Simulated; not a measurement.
Run this with the program's Python interface and show what comes out.

`mass_k3sbs4.py`:
```python
'''Effective masses of K3SbS4 by finite differences.'''

import logging
import sys
import warnings

import dft as az
import numpy as np

logging.basicConfig(stream=sys.stdout, format='%(levelname)s:%(name)s:%(message)s')
logger = logging.getLogger('run')
logger.setLevel(logging.INFO)

OCCUPATIONS = 'fixed'

warnings.simplefilter('ignore', az.DeckWarning)

system = (
    az.Lattice.of((-3.87796847, 3.87796847, 3.87796847), (3.87796847, -3.87796847, 3.87796847), (3.87796847, 3.87796847, -3.87796847))
    .atom('K', (0.5, 0.0, 0.5))
    .atom('K', (0.0, 0.5, 0.5))
    .atom('K', (0.5, 0.5, 0.0))
    .atom('Sb', (0.0, 0.0, 0.0))
    .atom('S', (0.64875918, 0.64875918, 0.64875918))
    .atom('S', (0.0, 0.35124082, 0.0))
    .atom('S', (0.35124082, 0.0, 0.0))
    .atom('S', (0.0, 0.0, 0.35124082))
)

job = (
    system.calculation()
    .functional(az.Functional.PBESOL)
    .kpoints(4, center='gamma')
    .occupations(OCCUPATIONS)
)
# step 1: where the edges lie on the mesh
res = job.band_table().run()
summary = res.report
levels = np.array(summary['eigenvalues_ev'])
filled = round(summary['n_electrons'] / 2)
edges = {'top filled band': (filled - 1, levels[:, filled - 1].argmax()), 'lowest empty band': (filled, levels[:, filled].argmin())}
gap = levels[:, filled].min() - levels[:, filled - 1].max()
logger.info(f'gap on the mesh {gap:.3f} eV')
if gap <= 0.05:
    logger.info('no gap: band-edge masses have no meaning here')
    edges = {}
reciprocal = 2 * np.pi * np.linalg.inv(res.lattice.cell_ang).T
step = 0.01  # 1/A

# m/m_e = (hbar^2/m_e) / (d2E/dk2), with hbar^2/m_e = 7.61996 eV A^2
# a slope that is not zero means that the extremum lies off this mesh point
pairs = [(0, 1), (0, 2), (1, 2)]
moves = [sign * axis for axis in np.eye(3) for sign in (-1, 1)]
moves += [s1 * np.eye(3)[i] + s2 * np.eye(3)[j] for i, j in pairs for s1 in (1, -1) for s2 in (1, -1)]
for name, (band, index) in edges.items():
    together = int(np.sum(np.abs(levels[index] - levels[index, band]) < 2e-3))
    print(name, 'at k =', np.round(summary['kpoints_frac'][index], 4), f'E = {levels[index, band]:.4f} eV, degeneracy {together}')
    centre = np.array(summary['kpoints_frac'][index]) @ reciprocal
    points = [centre] + [centre + step * move for move in moves]
    table = job.band_structure(points, intervals=1, cartesian=True).run().band_structure().channels[0].eigenvalues_ev
    if together > 1:
        level = np.flatnonzero(np.abs(levels[index] - levels[index, band]) < 2e-3)
        along = (table[1, level] + table[2, level] - 2 * table[0, level]) / step ** 2
        print('  degenerate level, no single mass tensor; masses of its branches along x:', np.round(7.61996 / along, 3), 'm_e')
        continue
    e = table[:, band]
    hessian = np.diag((e[1:7:2] + e[2:7:2] - 2 * e[0]) / step ** 2)
    for (i, j), (pp, pm, mp, mm) in zip(pairs, e[7:].reshape(3, 4)):
        hessian[i, j] = hessian[j, i] = (pp - pm - mp + mm) / (4 * step ** 2)
    curvatures, axes = np.linalg.eigh(hessian)
    slope = (e[2:7:2] - e[1:7:2]) / (2 * step)
    print('  slope (eV A):', np.round(slope, 3) + 0.0, '' if np.abs(slope).max() < 0.05 else '- no extremum here, so these are local curvatures and no band-edge masses')
    for curvature, axis in zip(curvatures, axes.T):
        print(f'  principal mass {7.61996 / curvature:8.3f} m_e along', np.round(axis, 2) + 0.0)
```

```console
$ python mass_k3sbs4.py
INFO:run:gap on the mesh 2.141 eV
top filled band at k = [-0.5 -0.5 -0.5] E = 3.4636 eV, degeneracy 3
  degenerate level, no single mass tensor; masses of its branches along x: [-1.237 -1.237 -3.001] m_e
lowest empty band at k = [0. 0. 0.] E = 5.6046 eV, degeneracy 1
  slope (eV A): [0. 0. 0.]
  principal mass    0.488 m_e along [ 0.39 -0.41 -0.83]
  principal mass    0.488 m_e along [-0.63  0.54 -0.56]
  principal mass    0.488 m_e along [ 0.68  0.74 -0.04]
```

Notes:
- Semilocal gaps usually lie well under measured ones.
- The computed bands are complete only to about 5.4 eV above the Fermi level.
- The structure comes from a database of computed cells and needn't be a stable or known phase.
- Levels are Kohn-Sham eigenvalues on this mesh, without spin-orbit coupling.
- The masses are finite-difference curvatures at extrema found on a coarse mesh, which needn't be the true band edges; a step that is long against the gap makes them too heavy. At a valence maximum the curvature is negative (the hole mass is its size); mixed signs mark a saddle. Spin-orbit coupling is left out, and light masses scale with the Kohn-Sham gap.
- Wall time of the script: 27 s on 1 thread of Arm Neoverse V2, with other jobs on the host, peak memory 0.48 GiB.
